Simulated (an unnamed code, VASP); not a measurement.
# HCl in VASP and in the unnamed code

```
H Cl
1.0
    -2.16872    2.84089    2.07385
     2.15643   -2.85683    2.08292
     2.05376    2.77181   -2.09494
H Cl
1 1
Cartesian
  0.0856 -0.1105 2.7946
  -0.1061 0.0839 4.1389
```

Alike in both runs: task single point; functional PBE; k mesh 8 × 8 × 8; occupations gaussian, width 0.02 eV; no spin polarisation.

|  | VASP | unnamed code |
| --- | --- | --- |
| version | VASP 6.6.1 | unnamed code |
| potentials or method | VASP PAW PBE potentials, release 64 (H, Cl) | scalar-relativistic, plane waves, PAW |
| plane-wave cutoff (eV) | 520 | 420 |
| valence electrons in the cell | 8 | 8 |

|  | VASP | unnamed code | unnamed code less VASP |
| --- | --- | --- | --- |
| gap on the k mesh at the Fermi level (eV) | 4.55 | 4.51 | -0.032 |
| least direct gap on the mesh (eV) | 4.55 | 4.51 | -0.032 |
| pressure (GPa) | -2.7 | -2.5 | +0.19 |
| largest component of the traceless stress (GPa) | 5.39 | 5.16 | -0.231 |
| rms of the force components (eV/Å) | 1.142 | 1.092 | -0.0501 |

Atom by atom the forces differ by 0.050 eV/Å (rms over components). The functional is the same, so the differences come from potentials, cutoffs and numerics.

Caveats: forces of over 1 eV/Å show positions far from the minimum, so gaps and moduli don't describe the material at rest. A k mesh can miss the band edges.
